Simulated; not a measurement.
Runs of the program on PtSeS. It takes space group P3m1 (No. 156, trigonal). Conventional cell: a = 3.682 Å, b = 3.682 Å, c = 5.426 Å, α = 90.00°, β = 90.00°, γ = 120.00°. Around Pt (site symmetry 3m) lie 3 S at 2.44 Å and 3 Se at 2.51 Å. Se (site symmetry 3m) has 3 Pt at 2.51 Å as nearest neighbours. S (site symmetry 3m) has 3 Pt at 2.44 Å as nearest neighbours. The cell comes from a database or a generator and needn't be the stable form of this composition.

```tsv
level	gap on the mesh (eV)	pressure (GPa)	largest force (eV/Å)
PBEsol	0.50	-5.0	0.50
r2SCAN	(c)	(b)	0.36
LDA	(a)	-7.4	0.65
PBE	(d)	-0.6	0.19
```

Alike in all rows: task band structure; potentials or basis all-electron LAPW, scalar-relativistic; no spin polarisation; cell as given; k mesh 8 × 8 × 5; cutoff (eV) 288; smearing fermi-dirac 0.05 eV; basis error allowed 0.002 eV/atom.

Question: Fill in the values left out.

Answer: (a) 0.47; (b) -2.9; (c) 0.67; (d) 0.54.

Caveats: spin-orbit coupling is left out, which moves the levels of the heavy elements; the mesh misses the band edges, which the band path finds closer together (some runs); this functional lacks dispersion, which binds the layers, so the pressure and a relaxed spacing across them are unreliable (some runs).

A k mesh can miss the band edges, and the runs leave out spin-orbit coupling on Pt, Se.

Wall time of the runs with 3 atoms in the input: LDA band structure, 28 s; PBE band structure, 30 s; PBEsol band structure, 33 s; r2SCAN band structure, 40 s. They ran on 2 threads of Intel Xeon Platinum 8375C (Ice Lake). The times give a sense of scale, and aren't a controlled comparison. The hosts were shared, so the times are rough. The program was a development build.
